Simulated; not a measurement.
## ¹⁷O NMR of the central transition in RbSbWO6

Cell: a Materials Project structure (computed, not necessarily an observed phase), atoms as given.

Space group Ima2 (No. 46); a = 7.3035, b = 10.4846, c = 7.4165 Å.

```csv
site,Wyckoff,site symmetry,x,y,z
Rb,4b,m..,0.7500,0.8579,0.4649
Sb,4a,..2,0.5000,0.0000,0.9989
W,4b,m..,0.7500,0.2506,0.2477
O7,4b,m..,0.2500,0.4256,0.5019
O8,4b,m..,0.7500,0.3090,0.9994
O9,8c,1,0.9398,0.1279,0.8076
O10,8c,1,0.0612,0.6269,0.6920
```

One atom of each set is listed; the run and its k-mesh use a cell of 18 atoms with edges of 7.39, 7.39, 7.39 Å.

Level of theory: DFT, r2SCAN, plane waves and PAW, scalar-relativistic, 500 eV cutoff, Γ-centred 4×4×4 k-points, Fermi–Dirac smearing 0.02 eV.

¹⁷O has I = 5/2 and Q = -25.58 mb (Pyykkö 2018); at 28.2 T its Larmor frequency is ν₀ = 162.8 MHz. Only the quadrupole interaction is simulated: positions count from each site's isotropic chemical shift, and J coupling is left out, as are shift anisotropy and dipolar coupling, which fast spinning averages.

(1) What does the ¹⁷O spectrum (fast magic-angle spinning) show for each site?

Results:

(1) 

```tsv
site	first shell	C_Q (MHz)	η	P_Q (MHz)	δ_QIS (ppm)	breadth (kHz)
O7	2 Sb at 1.99 Å, angle 134°; also 1 Rb at 2.98 Å	-7.30	0.71	7.90	-14.1	5.27
O8	2 W at 1.94–1.97 Å, angle 143°	-2.32	0.21	2.33	-1.23	0.454
O9	1 W at 1.93 Å, 1 Sb at 2.00 Å, angle 140°	-5.02	0.23	5.06	-5.80	2.14
O10	1 W at 1.94 Å, 1 Sb at 2.01 Å, angle 139°; also 1 Rb at 3.05 Å	-5.06	0.21	5.10	-5.88	2.17
```

δ_QIS = −(ν_Q²/30ν₀²)[I(I+1) − 3/4](1 + η²/3) × 10⁶ ppm with ν_Q = 3|C_Q|/[2I(2I−1)]; it falls as 1/B₀² in ppm, and the breadth as 1/B₀ in kHz.

At O7 and O8 V_zz runs parallel to the line that joins its two neighbours (within 1°) in each case.

At this cell the r2SCAN pressure is -8 GPa, so with r2SCAN the cell would shrink if it were relaxed. The entry's cell may itself be off. The largest force is 0.9 eV/Å, so the atoms aren't at the calculated equilibrium and relaxing them would move these values. Without spin–orbit coupling the gradients at and beside W can be off by some per cent, at some sites by more.

Cost: the run behind this (18 atoms in its input) took 2.5 min on one thread of AMD EPYC 7R43 (Zen 3). Launch command: `dft run input.yaml --threads 1 --pin off --max-ram 2560MiB --backend cpu --events-out ev --progress --plain --runs-dir out`. The host was shared, so the time is rough. The program was a development build.
